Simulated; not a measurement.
The system is Ca2AsI.

```
CELL_PARAMETERS angstrom
2.19850 1.26930 7.43000
-2.19850 1.26930 7.43000
0.00000 -2.53861 7.43000
ATOMIC_POSITIONS crystal
I 0.00000 0.00000 0.00000
As 0.50000 0.50000 0.50000
Ca 0.76870 0.76870 0.76870
Ca 0.23130 0.23130 0.23130
```

Base run:

```yaml
Program: an electronic-structure code
Functional: PBE0
Potentials_or_basis: built-in PAW
Cutoff: "420 eV (not typed: the program's choice for these potentials)"
k_mesh: 4 × 4 × 4
Occupations: fermi-dirac, width 0.05 eV
Spin: no spin polarisation
```

Its results: band gap on the k mesh 2.93 eV, indirect (least direct gap 3.31 eV); pressure 0.1 GPa; largest force 0.070 eV/Å.

Problem. After a change of settings the same cell gave: band gap on the k mesh 2.25 eV, indirect (least direct gap 2.62 eV); pressure 0.1 GPa; largest force 0.060 eV/Å. Which change was it?
A. functional from PBE0 to r2SCAN0; cutoff from 420 eV (not typed: the program's choice for these potentials) to 500 eV (not typed: the program's choice for these potentials)
B. functional from PBE0 to PBEsol
C. functional from PBE0 to r2SCAN; cutoff from 420 eV (not typed: the program's choice for these potentials) to 500 eV (not typed: the program's choice for these potentials)
D. functional from PBE0 to HSE06

Solution. D.

Caveats: spin-orbit coupling is left out, which moves the levels of the heavy elements; the PAW data sets come from PBE, with cores solved anew for the run's functional, which leaves a small shift of forces and pressure; the thresholds are loose for stress.

Run times: 6 timed runs behind this (inputs of 4 atoms) needed 8.4 s to 11 min of wall time each (median 4.1 min), on 2 threads of Arm Neoverse V2. Among them: PBEsol band structure, 8.4 s; r2SCAN band structure, 15 s; PBE0 band structure, 8 min; HSE06 band structure, 8 min; r2SCAN0 band structure, 11 min. The times give a sense of scale, and aren't a controlled comparison. The hosts were shared with other jobs. The program was a development build.
